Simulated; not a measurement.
## From the elastic tensor of InPt$_{3}$ at 15 GPa (stress–strain coefficients) to moduli and sound speeds

Level of theory: DFT PBEsol, scalar-relativistic, plane waves, PAW. Settings: 420 eV plane-wave cutoff, Γ-centred 12×12×12 mesh, Fermi-Dirac smearing of 0.15 eV. No spin polarisation.

The structure is cubic, space group Pm-3m (No. 221). Conventional cell: a = 3.920 Å, b = 3.920 Å, c = 3.920 Å, α = 90.00°, β = 90.00°, γ = 90.00°. In (site symmetry m-3m) is surrounded by 12 Pt at 2.77 Å. Around Pt (site symmetry 4/mmm) lie 4 In at 2.77 Å and 8 Pt at 2.77 Å.

In a metal, frequencies and elastic constants depend on the k mesh and the smearing, soft modes and shear constants most. Spin–orbit coupling is left out, which can shift energies with elements as heavy as these. Other phases may be more stable at this pressure.

Relaxed-ion constants (GPa, on the Cartesian axes of the calculation):
C11 = 391.4, C12 = 259.1, C13 = 259.1, C22 = 391.4, C23 = 259.1, C33 = 391.4, C44 = 129.8, C55 = 129.8, C66 = 129.8 GPa; the others vanish.

Density 19.302 g/cm³; 4 atoms in 60.23 Å³.

The values that follow are for a polycrystal of randomly turned grains, by Hill's mean where one number stands.

With S = C⁻¹: B_V = (C11+C22+C33+2(C12+C13+C23))/9, G_V = (C11+C22+C33−C12−C13−C23+3(C44+C55+C66))/15, 1/B_R = S11+S22+S33+2(S12+S13+S23), 15/G_R = 4(S11+S22+S33−S12−S13−S23)+3(S44+S55+S66); Hill is their mean. Then v_l = √((B+4G/3)/ρ), v_t = √(G/ρ), v_m = [(2/v_t³+1/v_l³)/3]^(−1/3) and Θ = (ħ/k_B)·v_m·(6π²n/V)^(1/3) for n atoms in the volume V; E = 9BG/(3B+G), ν = (3B−2G)/(2(3B+G)) and A^U = 5G_V/G_R + B_V/B_R − 6.

| Property | Result |
| --- | --- |
| Bulk modulus, Voigt / Reuss / Hill | 303.2 / 303.2 / 303.2 GPa |
| Shear modulus, Voigt / Reuss / Hill | 104.4 / 93.7 / 99.1 GPa |
| Young's modulus | 268 GPa |
| Poisson ratio | 0.353 |
| Pugh ratio B/G | 3.06 |
| Universal anisotropy index | 0.57 |
| Longitudinal and transverse sound speeds | 4749 and 2265 m/s |
| Debye temperature from the mean sound speed | 307 K |

Cost: 1 run of about 2.7 core-minutes, on Arm Neoverse V1 (shared hosts).